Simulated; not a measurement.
# MoSe2 (P1): convergence with smearing width

Aim: find how far smearing width must go before the results for MoSe2 settle, at PBE. This setting moves, with any that are tied to it; all else stays.

Program: an electronic-structure code. These are calculated values, not measurements. Logs are shortened: lines on timing, memory, paths and dates and some standing lists are left out, and cuts for length are marked.

### Step 1. The cell of the first run

The typed cell holds 6 atoms: a = 3.288 Å, b = 3.288 Å, c = 12.900 Å, α = 90.00°, β = 90.00°, γ = 120.00°.

The cell isn't the ideal one: atoms moved at random, drawn with an rms of 0.05 Å.

### Step 2. With smearing width 0.3 eV

input.yaml reads:

```yaml
crystal:
  lattice:
    - [3.288, 0.0, 0.0]
    - [-1.644, 2.8474915276, 0.0]
    - [0.0, 0.0, 12.9]
  atoms:
    - { symbol: Mo, position: [0.663691, 0.328461, 0.751436] }
    - { symbol: Mo, position: [0.343468, 0.676583, 0.253117] }
    - { symbol: Se, position: [0.657015, 0.331533, 0.375078] }
    - { symbol: Se, position: [0.340316, 0.660872, 0.875265] }
    - { symbol: Se, position: [0.655809, 0.322424, 0.126277] }
    - { symbol: Se, position: [0.342575, 0.662182, 0.624736] }
hamiltonian:
  xc: pbe
  pseudopotentials: { kind: paw }
kpoints:
  mp_grid: { grid: [7, 7, 2] }
scf:
  occupations: { method: fermi_dirac, width: 0.3 }
output:
  forces: true
  stress: true
  eigenvalues: true
```

Potentials or basis: built-in PAW.

Run with:

```
> dft run input.yaml --threads 2 --pin off --max-ram 5632MiB --backend cpu --events-out ev --progress --plain --runs-dir out
```

It took 17 s on 2 threads of Arm Neoverse V1, shared host; peak memory 0.53 GiB.

What came out:

* Free energy: -31792.2050 eV
* Pressure: 8.7 GPa
* Largest force: 1.867 eV/Å
* Band gap on the k mesh: 1.00 eV, indirect (least direct gap 1.73 eV)

### Step 3. With smearing width 0.2 eV

input.yaml, as its differences from that of step 2:

```diff
@@ -18,3 +18,3 @@
 scf:
-  occupations: { method: fermi_dirac, width: 0.3 }
+  occupations: { method: fermi_dirac, width: 0.2 }
 output:
```

Potentials or basis: built-in PAW.

Run with:

```
> dft run input.yaml --threads 2 --pin off --max-ram 5632MiB --backend cpu --events-out ev --progress --plain --runs-dir out
```

Run time: 16 s. Hardware: 2 threads of Arm Neoverse V1, shared host; peak memory 0.52 GiB.

What came out:

* Free energy: -31792.1453 eV
* Pressure: 8.5 GPa
* Largest force: 1.877 eV/Å
* Band gap on the k mesh: 1.00 eV, indirect (least direct gap 1.73 eV)

### Step 4. With smearing width 0.15 eV

input.yaml, as its differences from that of step 3:

```diff
@@ -18,3 +18,3 @@
 scf:
-  occupations: { method: fermi_dirac, width: 0.2 }
+  occupations: { method: fermi_dirac, width: 0.15 }
 output:
```

Run with:

```
> dft run input.yaml --threads 2 --pin off --max-ram 5632MiB --backend cpu --events-out ev --progress --plain --runs-dir out
```

It took 17 s on 2 threads of Arm Neoverse V1, shared host; peak memory 0.52 GiB.

What came out:

```
Free energy            : -31792.1375 eV
Pressure               : 8.4 GPa
Largest force          : 1.884 eV/Å
Band gap on the k mesh : 1.00 eV, indirect (least direct gap 1.73 eV)
```

### Step 5. With smearing width 0.1 eV

input.yaml, as its differences from that of step 4:

```diff
@@ -18,3 +18,3 @@
 scf:
-  occupations: { method: fermi_dirac, width: 0.15 }
+  occupations: { method: fermi_dirac, width: 0.1 }
 output:
```

Run with:

```
> dft run input.yaml --threads 2 --pin off --max-ram 5632MiB --backend cpu --events-out ev --progress --plain --runs-dir out
```

It took 16 s on 2 threads of Arm Neoverse V1, shared host; peak memory 0.51 GiB.

What came out:

| Property | Result |
| --- | --- |
| Free energy | -31792.1355 eV |
| Pressure | 8.4 GPa |
| Largest force | 1.887 eV/Å |
| Band gap on the k mesh | 1.00 eV, indirect (least direct gap 1.73 eV) |

### Step 6. With smearing width 0.05 eV

input.yaml, as its differences from that of step 5:

```diff
@@ -18,3 +18,3 @@
 scf:
-  occupations: { method: fermi_dirac, width: 0.1 }
+  occupations: { method: fermi_dirac, width: 0.05 }
 output:
```

Potentials or basis: built-in PAW.

Run with:

```
> dft run input.yaml --threads 2 --pin off --max-ram 5632MiB --backend cpu --events-out ev --progress --plain --runs-dir out
```

It took 16 s on 2 threads of Arm Neoverse V1, shared host; peak memory 0.51 GiB.

It converged, with:

```yaml
Free_energy: -31792.1354 eV
Pressure: 8.4 GPa
Largest_force: 1.888 eV/Å
Band_gap_on_the_k_mesh: 0.99 eV, indirect (least direct gap 1.73 eV)
```

### Step 7. With smearing width 0.025 eV

input.yaml, as its differences from that of step 6:

```diff
@@ -18,3 +18,3 @@
 scf:
-  occupations: { method: fermi_dirac, width: 0.05 }
+  occupations: { method: fermi_dirac, width: 0.025 }
 output:
```

Run with:

```
> dft run input.yaml --threads 2 --pin off --max-ram 5632MiB --backend cpu --events-out ev --progress --plain --runs-dir out
```

Wall time 17 s (2 threads of Arm Neoverse V1, shared host); peak memory 0.52 GiB.

Results (log left out):

```
Free energy            : -31792.1354 eV
Pressure               : 8.4 GPa
Largest force          : 1.888 eV/Å
Band gap on the k mesh : 0.99 eV, indirect (least direct gap 1.73 eV)
```

### Step 8. With smearing width 0.01 eV

input.yaml, as its differences from that of step 7:

```diff
@@ -18,3 +18,3 @@
 scf:
-  occupations: { method: fermi_dirac, width: 0.025 }
+  occupations: { method: fermi_dirac, width: 0.01 }
 output:
```

Run with:

```
> dft run input.yaml --threads 2 --pin off --max-ram 5632MiB --backend cpu --events-out ev --progress --plain --runs-dir out
```

Wall time 17 s (2 threads of Arm Neoverse V1, shared host); peak memory 0.52 GiB.

The run converged. Its results:

| Item | Value |
| --- | --- |
| Free energy | -31792.1354 eV |
| Pressure | 8.4 GPa |
| Largest force | 1.888 eV/Å |
| Band gap on the k mesh | 0.99 eV, indirect (least direct gap 1.73 eV) |

### Step 9. With smearing width 0.005 eV

input.yaml, as its differences from that of step 8:

```diff
@@ -18,3 +18,3 @@
 scf:
-  occupations: { method: fermi_dirac, width: 0.01 }
+  occupations: { method: fermi_dirac, width: 0.005 }
 output:
```

Potentials or basis: built-in PAW.

Run with:

```
> dft run input.yaml --threads 2 --pin off --max-ram 5632MiB --backend cpu --events-out ev --progress --plain --runs-dir out
```

Output:

```text
Warning: RAYON_NUM_THREADS=2 ignored (pool sized by the plan → 2); use --threads N
Engine: dft, aarch64-unknown-linux-gnu
Pseudopotentials: kind: paw
Pseudopotential: Mo, paw, valence charge 14, recommended cutoff 420 eV (normal), Mo.paw
Pseudopotential: Se, paw, valence charge 16, recommended cutoff 420 eV (normal), Se.paw
Functional definition: PBE
  parameter kappa = 0.804
  parameter beta = 0.06672455060314922
  exchange = pbe_x(kappa = kappa, mu = beta*pi^2/3)
  correlation = pbe_c(beta = beta)
Crystal: 6 atoms, lattice volume = 120.777 Å³
Basis set: ecut = 420 eV, 2395 PW (Γ), exchange–correlation on 48×48×180 points (8 copies of the dense FFT grid, shifted against one another)
Bands: 56, of which v1, the nominal top of the filled ones, is band 46 counted from 1 (45 counted from 0)
Symmetry: 1 space group operations
Space group: P1 (ITA 1), of the structure as read, at distance tolerance 4.9e-5 Å
k-points: 50 of 98 (time reversal used)
Non-local potential: Mo, projectors of the file, l = 0: 3, l = 1: 2, l = 2: 2, l = 3: 1
[... 39 lines left out ...]
  E_closure    = -0.000000  (closes the sum)
  Σ components = -31792.135379   (vs F -31792.135379, Δ=0.00e0)
--- Forces (eV/Å), atoms counted from 1 ---
  atom   1  Mo     0.72517859    -0.02346015    -0.54595808
  atom   2  Mo    -0.79909803    -0.92691597    -0.95884180
  atom   3  Se     0.48459780     0.35886006     1.78918906
  atom   4  Se    -0.35716272     0.02961377     1.33741666
  atom   5  Se     0.32113746     0.56371393    -0.84005797
  atom   6  Se    -0.37465314    -0.00181330    -0.78174873
  max |Σ_I F_I| component: 1.64e-6 eV/Å
--- Stress (GPa, compression-positive) ---
        5.977333      -0.982512       0.355020
       -0.982512       7.079559      -0.390905
        0.355020      -0.390905      12.259058
  P = ⅓ Tr σ = 8.4386 GPa (84.386 kbar)
--- Band table (eV; the first three rows and the last of 50) ---
  k-point 0: bands = ["-48.7042", "-48.6948", "-35.3381", "-35.3369", "-35.3309", "-35.3298", "-35.3162", "-35.3156", "-35.3155", "-35.3149", "-35.2983", "-35.2957", "-35.2874", "-35.2850", "-35.2807", "-35.2762", "-35.2744", "-35.2736", "-35.2720", "-35.2669", "-35.2593", "-35.2544", "-22.8849", "-22.8704", "-22.7197", "-22.6986", "-22.6962", "-22.6856", "-2.5069", "-2.2719", "-1.3862", "-1.0178", "5.9215", "6.9318", "9.2798", "9.5410", "9.6450", "9.6574", "9.7165", "10.4649", "10.6181", "10.9055", "10.9632", "11.4550", "11.7729", "12.5972", "14.7066", "14.8449", "15.1369", "15.1750", "15.3212", "15.3662", "15.4373", "15.5523"]
  k-point 1: bands = ["-48.7042", "-48.6948", "-35.3381", "-35.3369", "-35.3309", "-35.3298", "-35.3162", "-35.3156", "-35.3155", "-35.3149", "-35.2983", "-35.2957", "-35.2874", "-35.2850", "-35.2807", "-35.2762", "-35.2744", "-35.2736", "-35.2720", "-35.2669", "-35.2593", "-35.2544", "-22.8849", "-22.8704", "-22.7197", "-22.6986", "-22.6962", "-22.6856", "-2.4297", "-2.3810", "-1.1932", "-1.1825", "6.3196", "6.3678", "9.5408", "9.6451", "9.6549", "9.7155", "10.1965", "10.2342", "10.4770", "10.6192", "10.9112", "10.9679", "12.3672", "12.4370", "14.7056", "14.8401", "15.1380", "15.1850", "15.3190", "15.3943", "15.4481", "15.5090"]
  k-point 2: bands = ["-48.6995", "-48.6902", "-35.3374", "-35.3367", "-35.3304", "-35.3295", "-35.3158", "-35.3154", "-35.3148", "-35.3143", "-35.2985", "-35.2958", "-35.2876", "-35.2851", "-35.2803", "-35.2763", "-35.2746", "-35.2739", "-35.2722", "-35.2665", "-35.2589", "-35.2540", "-22.8724", "-22.8584", "-22.7722", "-22.7468", "-22.7105", "-22.7028", "-2.2212", "-1.9923", "-1.2350", "-0.8955", "6.2509", "7.2452", "8.7914", "9.0069", "9.0496", "9.7328", "9.8424", "9.9621", "10.3485", "10.4472", "10.8216", "11.4678", "11.8643", "12.0642", "14.3343", "14.5125", "14.7612", "14.8129", "14.9073", "15.0853", "15.3558", "15.5035"]
  k-point 49: bands = ["-48.6826", "-48.6733", "-35.3375", "-35.3334", "-35.3301", "-35.3263", "-35.3156", "-35.3146", "-35.3120", "-35.3116", "-35.2989", "-35.2967", "-35.2880", "-35.2860", "-35.2789", "-35.2769", "-35.2755", "-35.2742", "-35.2729", "-35.2650", "-35.2575", "-35.2524", "-22.9175", "-22.9101", "-22.8290", "-22.8145", "-22.7986", "-22.7734", "-0.9308", "-0.8681", "-0.4107", "-0.4082", "6.8081", "6.8692", "7.5142", "7.5875", "8.1235", "8.1539", "8.9683", "8.9914", "9.9720", "10.0065", "10.6632", "10.6763", "11.4131", "11.4314", "13.9160", "13.9325", "14.3084", "14.3373", "15.1345", "15.2386", "16.2314", "16.3514"]
```

Run time: 17 s. Hardware: 2 threads of Arm Neoverse V1, shared host; peak memory 0.52 GiB.

What came out:

```yaml
Free_energy: -31792.1354 eV
Pressure: 8.4 GPa
Largest_force: 1.888 eV/Å
Band_gap_on_the_k_mesh: 0.99 eV, indirect (least direct gap 1.73 eV)
```

### Step 10. Summary

```csv
smearing width,"energy less the tightest run, at zero smearing (meV/atom)",pressure (GPa),largest force (eV/Å),SCF cycles,CPU time (s),peak memory (GiB)
0.3 eV,14.04,8.74,1.867,8,34,0.53
0.2 eV,2.63,8.48,1.877,8,31,0.52
0.15 eV,0.64,8.44,1.884,9,34,0.52
0.1 eV,0.07,8.44,1.887,9,33,0.51
0.05 eV,0.00,8.44,1.888,9,33,0.51
0.025 eV,0.00,8.44,1.888,9,33,0.52
0.01 eV,0.00,8.44,1.888,9,34,0.52
0.005 eV,0.00,8.44,1.888,9,33,0.52
```

Against the tightest run, the energy stays within 1 meV/atom from 0.15 eV on; the pressure stays within 0.1 GPa from 0.2 eV on; the largest force stays within 0.005 eV/Å from 0.15 eV on. The tightest run that finished is the yardstick and may itself not be fully converged.

Caveats: odd divisions of the mesh miss points on the zone boundary, where band edges often lie, so the gap on the mesh can be too wide; the cell's inner coordinates are idealised or old, which leaves forces on the atoms.
